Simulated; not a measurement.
**Ti3Ga: further runs on the relaxed cell**

One table from this session's results is given with a row withheld; the runs are named, their logs left out.

Computed with an electronic-structure code (DFT PBE, scalar-relativistic, plane waves, PAW, unless a step's input says otherwise).

### The starting structure

It takes space group P6_3/mmc (No. 194, hexagonal). Conventional cell: a = 5.702 Å, b = 5.702 Å, c = 4.649 Å, α = 90.00°, β = 90.00°, γ = 120.00°. Ti (site symmetry mm2) has 8 Ti at 2.79 to 2.91 Å and 4 Ga at 2.83 to 2.85 Å as nearest neighbours. Ga (site symmetry -6m2) has 12 Ti at 2.83 to 2.85 Å as nearest neighbours.

Structure file:

```cif
data_structure
_symmetry_space_group_name_H-M 'P 1'
_symmetry_Int_Tables_number 1
_cell_length_a 5.7016
_cell_length_b 5.7016
_cell_length_c 4.6488
_cell_angle_alpha 90.000
_cell_angle_beta 90.000
_cell_angle_gamma 120.000
_cell_volume 130.88
loop_
_atom_site_label
_atom_site_type_symbol
_atom_site_fract_x
_atom_site_fract_y
_atom_site_fract_z
_atom_site_occupancy
Ti1 Ti 0.83001 0.66003 0.25000 1
Ti2 Ti 0.16999 0.83001 0.75000 1
Ti3 Ti 0.33997 0.16999 0.25000 1
Ti4 Ti 0.16999 0.33997 0.75000 1
Ti5 Ti 0.83001 0.16999 0.25000 1
Ti6 Ti 0.66003 0.83001 0.75000 1
Ga1 Ga 0.33333 0.66667 0.25000 1
Ga2 Ga 0.66667 0.33333 0.75000 1
```

This cell was relaxed beforehand with the same method: volume 16.36 Å³/atom, gap on the mesh none (metal).

Set-up of the first run:

input.yaml

```yaml
crystal:
  lattice:
    - [5.6440369753, 0.0, 0.0]
    - [-2.8220184876, 4.8878794005, 0.0]
    - [0.0, 0.0, 4.6018115769]
  atoms:
    - { symbol: Ti, position: [0.8300137746, 0.6600275492, 0.25] }
    - { symbol: Ti, position: [0.1699862254, 0.8300137746, 0.75] }
    - { symbol: Ti, position: [0.3399724508, 0.1699862254, 0.25] }
    - { symbol: Ti, position: [0.1699862254, 0.3399724508, 0.75] }
    - { symbol: Ti, position: [0.8300137746, 0.1699862254, 0.25] }
    - { symbol: Ti, position: [0.6600275492, 0.8300137746, 0.75] }
    - { symbol: Ga, position: [0.3333333333, 0.6666666667, 0.25] }
    - { symbol: Ga, position: [0.6666666667, 0.3333333333, 0.75] }
basis:
  ecutwfc: 420
kpoints:
  mp_grid: { grid: [9, 9, 8] }
hamiltonian:
  xc: pbe
scf:
  occupations: { method: gaussian, width: 0.1 }
output:
  forces: true
  stress: true
  eigenvalues: true
relax:
  adjacent_minimum: "off"
  f_tol: 0.01
  max_steps: 30
  cell: { stress_tol: 0.1, fix: [volume] }
```

Started as:

```bash
dft run input.yaml --threads 2 --pin off --max-ram 5120MiB --backend cpu --events-out ev --progress --plain --runs-dir out
```

Among the steps run: Volume × 0.97; Volume × 1.03; The cell scaled to 0.94 of its volume; Point at V/V0 = 1.06; The cell scaled to 0.91 of its volume; The cell scaled to 1.10 of its volume; Point at V/V0 = 0.88.

One of the session's tables, all rows but one given; the rest of the session is left out.

It belongs to the step «Equation of state». 

| volume (Å³/atom) | energy above the lowest point (meV/atom) | pressure (GPa) |
| --- | --- | --- |
| 14.397 | 106.2 | 19.23 |
| 14.887 | 56.7 | 13.31 |
| 15.378 | ? | ? |
| 15.869 | 5.7 | 3.82 |
| 16.360 | 0.0 | 0.03 |
| 16.851 | 5.1 | -3.24 |
| 17.341 | 19.5 | -6.07 |
| 17.996 | 51.1 | -9.24 |

Estimate the missing values for volume (Å³/atom) = 15.378.

Worked estimate for «energy above the lowest point (meV/atom)». A straight line through the neighbours (14.887, 56.7) and (15.869, 5.7) gives 56.7 + (5.7 − 56.7) × (15.378 − 14.887) / (15.869 − 14.887) = 31.2; a parabola fitted to 4 rows on both sides gives 23.9.

**Answer.** energy above the lowest point (meV/atom): 23.9; pressure (GPa): 8.22. In «energy above the lowest point (meV/atom)» the line misses by +7.3 and the parabola by 0.0.

Wall times with 8 atoms in the input, where recorded: PBE fixed-volume relaxation (7 runs), 36 to 54 s each; PBE cell relaxation, 85 s. They ran on 2 threads (processor not recorded). Each time covers all that its run computed. The program was a development build.
